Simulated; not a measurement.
## La2CN3Cl: what each run costs

Cell: 14 atoms, space group Cmmm, a = 8.249 Å, b = 8.249 Å, c = 3.957 Å, α = 90.00°, β = 90.00°, γ = 108.53°.

All runs are DFT with the program on 1 thread of Intel Xeon 6975P-C (Granite Rapids) (x86_64; 16 cores open to the job, memory cap 3.0 GiB, no GPU), a shared host.

Q: Rank the runs by wall time, shortest first.
A. relaxation of the ions, PBE, gradients read without the response of the cores, 420 eV, 4×4×7 k-points, smearing 0.02 eV
B. single point at relaxed positions, r2SCAN, gradients read without the response of the cores, 500 eV, 4×4×7 k-points, smearing 0.02 eV
C. single point, PBE, gradients read without the response of the cores, 420 eV, 4×4×7 k-points, smearing 0.02 eV

A: C (27 s, 0.72 GiB), B (56 s, 1.3 GiB), A (79 s, 0.75 GiB).
